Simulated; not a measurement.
**CoSi: the effect of fixed moment**

CoSi:

```
Co Si
1.0
     4.43800    0.00000    0.00000
     0.00000    4.43800    0.00000
     0.00000    0.00000    4.43800
Co Si
4 4
Cartesian
  3.8167 2.8403 1.5977
  2.8403 1.5977 3.8167
  1.5977 3.8167 2.8403
  0.6213 0.6213 0.6213
  0.6968 1.5222 2.9158
  1.5222 2.9158 0.6968
  2.9158 0.6968 1.5222
  3.7412 3.7412 3.7412
```

Alike in all runs:

```yaml
Program: an electronic-structure code
Task: single point
Functional: PBEsol
Potentials_or_basis: built-in PAW
Cutoff: "420 eV (not typed: the program's choice for these potentials)"
k_mesh: 5 × 5 × 5
Occupations: fermi-dirac, width 0.05 eV
```

Task: One run gave: energy over the lowest run 57.4 meV/atom; pressure -5.0 GPa. Which fixed moment did it use?
A. 6
B. 16
C. 8
D. 2
E. 4

Result: D.

```csv
fixed moment,spin,starting moments,energy over the lowest run (meV/atom),pressure (GPa)
0,"collinear spin, program default start",-,0.0,-7.2
2,"collinear spin, ferromagnetic start","[0.5, 0.5, 0.5, 0.5, 0.0, 0.0, 0.0, 0.0] μB",57.4,-5.0
4,"collinear spin, ferromagnetic start","[1.0, 1.0, 1.0, 1.0, 0.0, 0.0, 0.0, 0.0] μB",171.9,0.0
6,"collinear spin, ferromagnetic start","[1.5, 1.5, 1.5, 1.5, 0.0, 0.0, 0.0, 0.0] μB",404.7,8.1
8,"collinear spin, ferromagnetic start","[2.0, 2.0, 2.0, 2.0, 0.0, 0.0, 0.0, 0.0] μB",711.0,17.6
10,"collinear spin, ferromagnetic start","[2.5, 2.5, 2.5, 2.5, 0.0, 0.0, 0.0, 0.0] μB",1106.9,27.6
12,"collinear spin, ferromagnetic start","[3.0, 3.0, 3.0, 3.0, 0.0, 0.0, 0.0, 0.0] μB",1598.2,38.2
16,"collinear spin, ferromagnetic start","[4.0, 4.0, 4.0, 4.0, 0.0, 0.0, 0.0, 0.0] μB",2869.3,61.1
```

Caveats: the total moment is fixed, so each spin has its own Fermi level; the PAW data sets come from PBE, with cores solved anew for the run's functional, which leaves a small shift of forces and pressure; the thresholds are loose for stress; the pressure on the cell as given is tens of GPa (some runs).

Run times: 8 timed runs behind this (PBEsol single point; inputs of 8 atoms) needed 1.5 to 4.1 s of wall time each (median 3.2 s), on 4 threads of Arm Neoverse V2. Launch command: `dft run input.yaml --threads 4 --pin off --max-ram 11264MiB --backend cpu --events-out ev --progress --plain --runs-dir out`. The hosts were shared, and the program was a development build.
